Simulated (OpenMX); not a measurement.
Crystal: TaC.

```
Ta C
1.0
     0.00000    2.22300    2.22300
     2.22300    0.00000    2.22300
     2.22300    2.22300    0.00000
Ta C
1 1
Direct
  0.99944 0.00322 0.02266
  0.52892 0.46795 0.50609
```

The cell isn't the ideal one: atoms moved at random, drawn with an rms of 0.1 Å.

| Property | Result |
| --- | --- |
| Program | OpenMX 3.8.5 |
| Task | relaxation of the atoms |
| Functional | PBE |
| Potentials or basis | OpenMX 2013 PBE set, Ta7.0-s3p2d2, C6.0-s2p2, grid cutoff 400 Ry |
| k mesh | 7 × 7 × 7 |
| Occupations | fermi-dirac, width 0.05 eV |
| Spin | no spin polarisation |

At the start: volume 10.99 Å³/atom.

Question: Where does the relaxation end?

Answer: Over 7 steps the energy falls by 50.6 meV/atom; space group Fm-3m (No. 225, to 0.05 Å).

The path:
| step | energy change (eV) | largest force (eV/Å) |
| --- | --- | --- |
| 1 | 0.0000 | 1.7218 |
| 2 | -0.0622 | 1.0661 |
| 3 | -0.0858 | 0.6603 |
| 4 | -0.0950 | 0.4180 |
| 5 | -0.0986 | 0.2681 |
| 6 | -0.0990 | 0.2455 |
| 7 | -0.1012 | 0.0052 |

Final structure:
```
Ta C
1.0
     0.00000    2.22300    2.22300
     2.22300    0.00000    2.22300
     2.22300    2.22300    0.00000
Ta C
1 1
Direct
  0.01411 0.98568 0.01447
  0.51416 0.48558 0.51439
```

Caveat: the energies along the path lack the entropy term of the smearing; the basis of atomic orbitals isn't converged, which shifts pressures, moduli and gaps.

The PBE relaxation behind this (2 atoms in its input) needed 4.9 min (wall time) on one thread of Arm Neoverse V1. The command was `openmx TaC.dat -nt 1 > TaC.std`. The host was shared, so the time is rough.
